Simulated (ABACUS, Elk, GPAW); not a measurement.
## Cost and result for the bulk modulus of Si

Symmetry: Fd-3m, No. 227, cubic system. Conventional cell: a = 5.444 Å, b = 5.444 Å, c = 5.444 Å, α = 90.00°, β = 90.00°, γ = 90.00°. Si (site symmetry -43m) has 4 Si at 2.36 Å as nearest neighbours.

| rung | level | program and potentials | cutoff (eV) | k mesh | smearing | core time | chip | bulk modulus (GPa) | notes |
| --- | --- | --- | --- | --- | --- | --- | --- | --- | --- |
| GGA | BLYP | GPAW, PAW data sets generated for this functional | 600 | 8 × 8 × 8 | fermi-dirac 0.05 | 37 s | Intel Xeon Platinum 8488C Sapphire Rapids | 78.9 | - |
| non-local van der Waals functional | optB88-vdW | GPAW, GPAW PAW data sets (gpaw-data 1.2.1) | 600 | 8 × 8 × 8 | fermi-dirac 0.05 | 42 s | Intel Xeon Platinum 8488C Sapphire Rapids | 88.3 | potentials made for PBE |
| GGA + dispersion | BLYP+D4 | GPAW, PAW data sets generated for this functional | 600 | 8 × 8 × 8 | fermi-dirac 0.05 | 45 s | AMD EPYC 7B13 Zen 3 | 89.4 | - |
| GGA + dispersion | RPBE+D3(zero damping) | GPAW, the program's PAW data sets (release 1.2.1) made for this functional | 600 | 8 × 8 × 8 | fermi-dirac 0.05 | 45 s | Intel Xeon Platinum 8488C Sapphire Rapids | 87.5 | - |
| non-local van der Waals functional | optPBE-vdW | GPAW, GPAW PAW data sets (gpaw-data 1.2.1) | 600 | 8 × 8 × 8 | fermi-dirac 0.05 | 45 s | Intel Xeon Platinum 8488C Sapphire Rapids | 86.7 | potentials made for PBE |
| GGA | PBEsol | GPAW, PAW data sets generated for this functional | 600 | 8 × 8 × 8 | fermi-dirac 0.05 | 47 s | Intel Xeon Platinum 8375C Ice Lake | 93.8 | - |
| GGA + dispersion | BLYP+D3(BJ) | GPAW, PAW data sets generated for this functional | 600 | 8 × 8 × 8 | fermi-dirac 0.05 | 56 s | Intel Xeon Platinum 8375C Ice Lake | 86.4 | - |
| GGA + dispersion | revPBE+D3(BJ) | GPAW, the program's PAW data sets (release 1.2.1) made for this functional | 600 | 8 × 8 × 8 | fermi-dirac 0.05 | 58 s | Intel Xeon Platinum 8259CL Skylake/Cascade Lake | 93.6 | - |
| non-local van der Waals functional | C09-vdW | GPAW, GPAW PAW data sets (gpaw-data 1.2.1) | 600 | 8 × 8 × 8 | fermi-dirac 0.05 | 73 s | Intel Xeon Platinum 8488C Sapphire Rapids | 92.6 | potentials made for PBE |
| GGA | PBE | ABACUS, PseudoDojo NC SR 0.4.1 PBE standard, plane waves | 490 | 8 × 8 × 8 | fermi-dirac 0.05 | - | Intel Xeon Platinum 8259CL Skylake/Cascade Lake | 88.4 | - |
| LDA | LDA | Elk, all-electron APW+lo, large basis | - | 8 × 8 × 8 | fermi-dirac 0.05 | - | Arm Neoverse V1 | 96.4 | - |

Times are single runs on shared hosts and different chips, so they are rough; meshes, cutoffs and the tasks' sizes weigh on the time. Task: equation of state. All rows: no spin polarisation. Smearing widths are in eV. The cell comes from a database and isn't always the measured one. Meshes are those of the run's cell of 2 atoms unless a note names another. Runs on faulty files, with rough fits or with known faults for this quantity aren't shown. No row holds spin-orbit coupling.

By rung: LDA 96.4; GGA 78.9 to 93.8; GGA + dispersion 86.4 to 93.6; non-local van der Waals functional 86.7 to 92.6 (GPa).
